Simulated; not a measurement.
Crystal: EuFe2As2.

```xyz
5
Lattice="-1.9531 1.9531 6.0624 1.9531 -1.9531 6.0624 1.9531 1.9531 -6.0624" Properties=species:S:1:pos:R:3 pbc="T T T"
Eu    0.0000    0.0000    0.0000
As    0.0000    0.0000    7.7295
As    0.0000    0.0000    4.3952
Fe    0.0000    1.9531    3.0312
Fe    1.9531    0.0000    3.0312
```

Base run:

```yaml
Program: an electronic-structure code
Functional: RPBE
Potentials_or_basis: built-in PAW
Cutoff: "420 eV (not typed: the program's choice for these potentials)"
k_mesh: 10 × 10 × 10
Occupations: fermi-dirac, width 0.05 eV
Spin: collinear spin, ferromagnetic start
Starting_moments: "[7.0, 0.0, 0.0, 3.0, 3.0] μB"
```

Its results: band gap on the k mesh none (metal or under the smearing width); pressure 2.1 GPa; net moment 11.15 μB per cell; site moments Eu +6.78; As -0.06; Fe +2.08 μB; largest force 0.776 eV/Å.

Q: The run is repeated on the same cell with these changes: functional from RPBE to r2SCAN; cutoff from 420 eV (not typed: the program's choice for these potentials) to 500 eV (not typed: the program's choice for these potentials). What comes out?

A: Band gap on the k mesh none (metal or under the smearing width); pressure 1.6 GPa; net moment 12.38 μB per cell; site moments Eu +6.83; As -0.05; Fe +2.67 μB; largest force 1.241 eV/Å.

Caveats: spin-orbit coupling is left out, which moves the levels of the heavy elements; without U or exact exchange the f levels are misplaced, which can close gaps and shift moments and volumes; only a ferromagnetic start was run, and an antiferromagnetic order may lie lower in energy; the PAW data sets come from PBE, with cores solved anew for the run's functional, which leaves a small shift of forces and pressure; the magnetic or orbital state may not be the lowest (some runs); forces of over 1 eV/Å show positions far from the minimum, so gaps and moduli don't describe the material at rest (some runs).

Wall-clock times with 5 atoms in the input: r2SCAN band structure, 89 s on 2 threads of AMD EPYC 9R45 (Zen 5); RPBE band structure, 97 s on 2 threads of Intel Xeon Platinum 8375C (Ice Lake). Launch command: `dft run input.yaml --threads 2 --pin off --max-ram 5632MiB --backend cpu --events-out ev --progress --plain --runs-dir out`. The times give a sense of scale, and aren't a controlled comparison. The hosts were shared, and the program was a development build.
